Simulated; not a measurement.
# TaAl3: response to strain, part 2 of 2

TaAl3 is deformed so: equal xx and yy strain of -2 %. What stress and forces result, by LAPW, PAW and all-electron datasets made for the crystal?

DFT LDA; a database cell (COD). «Crystal datasets» are all-electron PAW datasets made for this crystal.

## (5) Datasets made for this crystal

Input file input.yaml:

```yaml
crystal:
  lattice:
    - [-1.882188, 1.882188, 4.2701]
    - [1.882188, -1.882188, 4.2701]
    - [1.882188, 1.882188, -4.2701]
  atoms:
    - { symbol: Ta, position: [0.5, 0.5, 0.0] }
    - { symbol: Al, position: [0.0, 0.0, 0.0] }
    - { symbol: Al, position: [0.75, 0.25, 0.5] }
    - { symbol: Al, position: [0.25, 0.75, 0.5] }
kpoints:
  mp_grid: { grid: [15, 15, 15] }
scf:
  occupations: { method: fermi_dirac, width: 0.05 }
hamiltonian:
  xc: lda
  pseudopotentials: { kind: all_electron, datasets: crystal }
output:
  forces: true
  stress: true
  eigenvalues: true
  efg: { contact_densities: true }
```

On the command line:

```sh
$ dft run input.yaml --threads 1 --pin off --max-ram 4096MiB --backend cpu --events-out ev --progress --plain --runs-dir out
```

Output:

```text
hamiltonian.pseudopotentials.datasets: crystal makes datasets for this crystal and solves the spheres of its atoms anew in each pass: cutoff 260.0 eV, the density's 1040.0 eV; for an error of 0.50 meV an atom under PBE, 2.0 meV for the cell; an energy difference from a run of another recipe may be off by several times the error for the cell, under r2SCAN by more, where some 0.1 meV an atom stays at smaller errors; Al in spheres of 1.296 Å, 11 of its electrons in bands; Ta in spheres of 1.360 Å, 13 of its electrons in bands, 14 on its site; only band paths and densities of states list, in semicore columns, the levels of the semicore shells that are solved separately: 4f of Ta
Ta: output.efg is read without spin–orbit coupling, which moves field gradients at and beside such atoms by some per cent and up to a factor of two; PAW files take it under magnetization.noncollinear and magnetization.spin_orbit
Engine: dft
Pseudopotentials: kind: all_electron
Pseudopotential: Ta, paw, valence charge 27, recommended cutoff 260 eV (normal), Koelling and Harmon's equation, gaussian nucleus
Pseudopotential: Al, paw, valence charge 11, recommended cutoff 260 eV (normal), Koelling and Harmon's equation, gaussian nucleus
Functional definition: SPW92
  exchange = slater_x
  correlation = pw_c
Crystal: 4 atoms, lattice volume = 60.510 Å³
Basis set: ecut = 260 eV, 559 PW (Γ)
Bands: 28, of which v1, the nominal top of the filled ones, is band 23 counted from 1 (22 counted from 0)
Symmetry: 16 space group operations
Space group: I4/mmm (ITA 139), of the structure as read, at distance tolerance 3.9e-5 Å
k-points: 288 of 3375
Non-local potential: Ta, projectors of the file, l = 0: 2, l = 1: 2, l = 2: 2
Non-local potential: Al, projectors of the file, l = 0: 3, l = 1: 3
PAW form: soft (Blöchl's): semilocal exchange-correlation on the pseudo side does not see the compensation charge
PAW one-centre angular grid: Ta, 590 points (default); XC on its mesh's 1819 points in the sphere
PAW one-centre angular grid: Al, 110 points (default); XC on its mesh's 1985 points in the sphere
Initial density: superposition of atomic densities (neutral atoms: chi_scale 0, normalization atom)
Initial wavefunctions: pseudopotential atomic-orbital guess
Functional: x = slater, c = lda
iter 1 solved again at ethr=4.94e-3 eV; its pass at ethr=1.00e-1 eV (dr2=2.27e0 eV) is discarded
SCF iter   1: F=—  HF=-444070.575475 eV  |F-HF|=—  |Δ(HF+E_count)|=         —  Δρ=5.38e-2  dr2=2.58e0  ethr=4.94e-3  ⟨swp⟩=3.7  Hψ=41797  notcnv=0
preconditioner: auto → Kerker (q_TF=auto, 2.606 Å⁻¹)  [metal: Δε(μ)=0.020 eV  Ē_g=6.971 eV  σ=0.050 eV  W_gap=0.10  n_scr=14 (ndim 8)  ℏωp=17.9 eV  f_vac=0.000  D(μ)=1.00/eV (n_scr^D=2)]
SCF iter   2: F=—  HF=-444070.056126 eV  |F-HF|=—  |Δ(HF+E_count)|=   5.19e-1  Δρ=3.19e-2  dr2=8.03e-1  ethr=4.94e-3  ⟨swp⟩=2.9  Hψ=16544  notcnv=0  defer=4
SCF iter   3: F=—  HF=-444069.862336 eV  |F-HF|=—  |Δ(HF+E_count)|=   1.94e-1  Δρ=9.92e-3  dr2=1.04e-1  ethr=1.75e-3  ⟨swp⟩=4.1  Hψ=20819  notcnv=0  defer=4
SCF iter   4: F=—  HF=-444069.871156 eV  |F-HF|=—  |Δ(HF+E_count)|=   8.82e-3  Δρ=4.14e-3  dr2=1.75e-2  ethr=2.26e-4  ⟨swp⟩=2.7  Hψ=18635  notcnv=0  defer=60
SCF iter   5: F=—  HF=-444069.871301 eV  |F-HF|=—  |Δ(HF+E_count)|=   1.45e-4  Δρ=2.23e-3  dr2=4.09e-3  ethr=3.81e-5  ⟨swp⟩=2.0  Hψ=34293  notcnv=0  defer=10
SCF iter   6: F=—  HF=-444069.869818 eV  |F-HF|=—  |Δ(HF+E_count)|=   1.48e-3  Δρ=9.10e-4  dr2=1.06e-3  ethr=8.90e-6  ⟨swp⟩=3.6  Hψ=19228  notcnv=0  defer=2
iter 7 solved again at ethr=4.53e-8 eV; its pass at ethr=2.30e-6 eV (dr2=2.08e-5 eV) is discarded
SCF iter   7: F=—  HF=-444069.869620 eV  |F-HF|=—  |Δ(HF+E_count)|=   1.98e-4  Δρ=1.80e-4  dr2=2.09e-5  ethr=4.53e-8  ⟨swp⟩=3.2  Hψ=33962  notcnv=0  defer=2
SCF iter   8: F=—  HF=-444069.869521 eV  |F-HF|=—  |Δ(HF+E_count)|=   9.96e-5  Δρ=7.19e-5  dr2=3.74e-6  ethr=4.53e-8  ⟨swp⟩=3.0  Hψ=17862  notcnv=0
SCF iter   9: F=—  HF=-444069.869519 eV  |F-HF|=—  |Δ(HF+E_count)|=   1.45e-6  Δρ=2.14e-5  dr2=3.84e-7  ethr=8.12e-9  ⟨swp⟩=3.0  Hψ=19023  notcnv=0  defer=1
SCF iter  10: F=—  HF=-444069.869520 eV  |F-HF|=—  |Δ(HF+E_count)|=   9.73e-7  Δρ=6.17e-5  dr2=4.11e-6  ethr=8.34e-10  ⟨swp⟩=4.1  Hψ=22846  notcnv=0
SCF iter  11: F=—  HF=-444069.869519 eV  |F-HF|=—  |Δ(HF+E_count)|=   1.20e-6  Δρ=1.21e-5  dr2=1.85e-7  ethr=8.34e-10  ⟨swp⟩=4.0  Hψ=21880  notcnv=0
SCF iter  12: F=-444069.869519 eV  HF=-444069.869519 eV  |F-HF|=2.33e-9  |Δ(HF+E_count)|=   7.20e-8  Δρ=2.97e-6  dr2=5.27e-9  ethr=4.03e-10  ⟨swp⟩=3.0  Hψ=17179  notcnv=0
SCF 1 converged in 12 iterations: F = -444069.869518 eV  dr2 = 5.27e-9
  Residual-converged pass: ⟨swp⟩=4.2  Hψ=14941  notcnv=0  max |occ|·‖R‖ = 6.6e-6 eV (tolerance 6.7e-6 eV)  dr2=5.14e-9  dr2_onsite=1.22e-9  max |Δocc| = 2.2e-10
SCF converged after 12 iterations
Free energy (F): -444069.869518 eV
Harris-Foulkes:  -444069.869518 eV  (|F-HF|=2.33e-9)
Internal energy: -444069.863973 eV  (E = F + TS)
E sigma→0 (E₀):  -444069.866746 eV
Entropy (-TS):   -0.005545 eV (-1.386 meV/atom)
Past the cutoff: the bands carry plane waves up to 1.75 times it, of which those up to 1.5 times it add -0.000402 eV an atom, each by itself; the spheres take 0.000252 eV an atom off the energy for waves past 1.75 times it
By the cutoff:   a pressure is off by up to 0.007 GPa (1.2 times the spheres' own share and the shells' term, over an atom's volume, and 0.004 GPa: a bound that held against runs at twice the plane waves)
Past the cutoffs: a stress includes 0.0033 GPa for waves and charges beyond them, in addition to the slope of what the spheres take
In the spheres:  the bands' charges fall short by 5.5e-6 e at most (sound up to 1e-3), those of shells solved beside the bands by 3.4e-8 e (sound up to 5e-4)
Fermi energy:    15.476345 eV
--- Per-component energies (eV) ---
  The terms above E_closure are by the made datasets' own strengths, without shells solved beside the bands.
--- Forces (eV/Å), atoms counted from 1 ---
  atom   1  Ta    -0.00000000     0.00000000     0.00000000
  atom   2  Al    -0.00000000     0.00000000    -0.00000000
  atom   3  Al    -0.00000000     0.00000000     0.00000000
  atom   4  Al     0.00000000     0.00000000     0.00000000
  max |Σ_I F_I| component: 4.73e-30 eV/Å
--- Stress (GPa, compression-positive) ---
        2.364976       0.000000       0.000000
        0.000000       2.364976      -0.000000
        0.000000      -0.000000      -2.699886
  P = ⅓ Tr σ = 0.6767 GPa (6.767 kbar)
  It holds what live shells' own plane waves past their cutoff add
--- PAW observables at the nuclei: V_zz in 10²¹ V/m², potentials from the cell's mean, atoms counted from 1 ---
  atom   1  Ta V_zz =   -21.435030   η = 0.0000   by run symmetry: allowed
            electrostatic potential = -14486.147951 V   contact ρ = 8119504.805471 e/Å³
  atom   2  Al V_zz =    +4.541039   η = 0.0000   by run symmetry: allowed
            electrostatic potential = -1233.116591 V   contact ρ = 9993.233752 e/Å³
  atom   3  Al V_zz =    -0.843987   η = 0.0000   by run symmetry: allowed
            electrostatic potential = -1233.096105 V   contact ρ = 9990.025413 e/Å³
  atom   4  Al V_zz =    -0.843987   η = 0.0000   by run symmetry: allowed
            electrostatic potential = -1233.096105 V   contact ρ = 9990.025413 e/Å³
--- Band table (eV; the first three rows and the last of 288) ---
  k-point 0: bands = ["-86.7070", "-86.6315", "-86.6258", "-52.0416", "-48.9522", "-48.8830", "-48.8830", "-48.8469", "-48.8469", "-48.8207", "-48.8207", "-48.8104", "-48.8059", "-18.6729", "-18.6729", "-18.5156", "4.3301", "11.1801", "12.3020", "12.4941", "13.2338", "13.2338", "15.6578", "16.9798", "16.9798", "17.4254"]
  k-point 1: bands = ["-86.7070", "-86.6314", "-86.6260", "-52.0416", "-48.9522", "-48.8830", "-48.8829", "-48.8470", "-48.8457", "-48.8219", "-48.8206", "-48.8103", "-48.8060", "-18.6758", "-18.6752", "-18.5152", "4.4364", "11.2795", "12.0886", "12.4712", "12.9468", "13.4583", "15.0876", "17.1033", "17.1404", "17.4133"]
  k-point 2: bands = ["-86.7070", "-86.6311", "-86.6263", "-52.0414", "-48.9522", "-48.8831", "-48.8828", "-48.8473", "-48.8422", "-48.8254", "-48.8203", "-48.8101", "-48.8062", "-18.6836", "-18.6818", "-18.5141", "4.7513", "11.5662", "11.7429", "12.3172", "12.4208", "13.7837", "14.0195", "17.2760", "17.2915", "17.4179"]
  k-point 287: bands = ["-86.7069", "-86.6315", "-86.6259", "-52.0418", "-48.9516", "-48.8834", "-48.8834", "-48.8461", "-48.8461", "-48.8211", "-48.8211", "-48.8107", "-48.8059", "-18.6761", "-18.6732", "-18.5216", "6.4614", "6.6678", "11.8678", "13.5825", "14.1611", "14.7692", "15.3236", "15.4243", "15.9108", "18.4874"]
```

It took 64 s on 1 thread of AMD EPYC 9R45 (Zen 5), shared host; peak memory 2.9 GiB.

In short: pressure 0.68 GPa; no gap; Vzz Ta1 -21.44 (η = 0.00), Al2 4.54 (η = 0.00), Al3 -0.84 (η = 0.00) (10²¹ V/m²).

## (6) Side by side

Stress (GPa, compression positive):

```
          method    xx    yy     zz    yz    xz    xy
            LAPW  2.37  2.37  -2.69  0.00  0.00  0.00
             PAW  2.55  2.55  -2.55  0.00  0.00  0.00
crystal datasets  2.36  2.36  -2.70  0.00  0.00  0.00
```

| method | pressure (GPa) | Vzz Ta1 (10²¹ V/m²) | Vzz Al2 (10²¹ V/m²) | Vzz Al3 (10²¹ V/m²) | SCF cycles, by the record's count |
| --- | --- | --- | --- | --- | --- |
| LAPW | 0.68 | – | – | – | 10 |
| PAW | 0.85 | -21.76 | 4.54 | -0.84 | 6 |
| crystal datasets | 0.68 | -21.44 | 4.54 | -0.84 | 12 |

## (7) Summary of results

This closing draws on all 2 parts.

```
                                 quantity                                           value
                                 pressure  LAPW 0.68, PAW 0.85, crystal datasets 0.68 GPa
largest shear or deviatoric stress (LAPW)                                        3.38 GPa
```

The largest part of the stress beyond the pressure is 3.38 GPa in size, in the zz component; the atoms are carried along and not relaxed. No run of the undeformed cell stands beside it, so pressure and stress hold what the given cell had before the change, as far as its symmetry allows. PAW: stress within 0.19 GPa of LAPW. Crystal datasets: stress within 0.01 GPa of LAPW. Spin-orbit coupling is left out, though the cell holds Ta; in elements this heavy it can shift bands and gaps by tenths of an eV.
